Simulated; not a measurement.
NiO2:

```
Ni O
1.0
     2.79878    0.00000    0.00000
    -1.39939    2.42382    0.00000
     0.00000    0.00000    4.61827
Ni O
1 2
Direct
  0.01447 0.05647 0.51752
  0.36800 0.68760 0.29419
  0.65700 0.31100 0.68157
```

The cell comes from a database or a generator and needn't be the stable form of this composition.

The cell isn't the ideal one: atoms moved at random, drawn with an rms of 0.15 Å.

```yaml
Program: an electronic-structure code
Task: relaxation of the atoms
Functional: PBE-LYP
Potentials_or_basis: all-electron LAPW, point nuclei
Basis_error_allowed: 0.001 eV/atom
k_mesh: 8 × 8 × 4
Occupations: gaussian, width 0.025 eV
Spin: non-collinear spin, ferromagnetic start, spin-orbit coupling
Starting_moments: "[[1.0, 0.0, 0.0], [0.0, 0.0, 0.0], [0.0, 0.0, 0.0]] μB"
```

At the start: volume 10.44 Å³/atom.

Question: Where does the relaxation end?

Answer: Over 6 steps the energy falls by 289.1 meV/atom; space group P-3m1 (No. 164, to 0.05 Å); moment 0.00 μB per cell.

The path:
```csv
step,energy change (eV),largest force (eV/Å)
1,0.0000,6.7019
2,-0.4724,4.4306
3,-0.8671,0.0595
4,-0.8671,0.0599
5,-0.8672,0.0072
6,-0.8672,0.0071
```

Final structure:
```
Ni O
1.0
     2.79878    0.00000    0.00000
    -1.39939    2.42382    0.00000
     0.00000    0.00000    4.61827
Ni O
1 2
Direct
  0.01315 0.01835 0.49776
  0.34651 0.68502 0.28774
  0.67980 0.35169 0.70778
```

Caveat: the magnetic state may not be the lowest; the starting moments weren't kept.

Timing: the PBE-LYP relaxation with spin-orbit coupling behind this (3 atoms in its input) took 11 min on 4 threads of Intel Xeon 6975P-C (Granite Rapids), with a peak memory of 2.7 GiB. Command: `dft run input.yaml --threads 4 --pin off --max-ram 10240MiB --backend cpu --events-out ev --progress --plain --runs-dir out`. The host was shared, and the program was a development build.
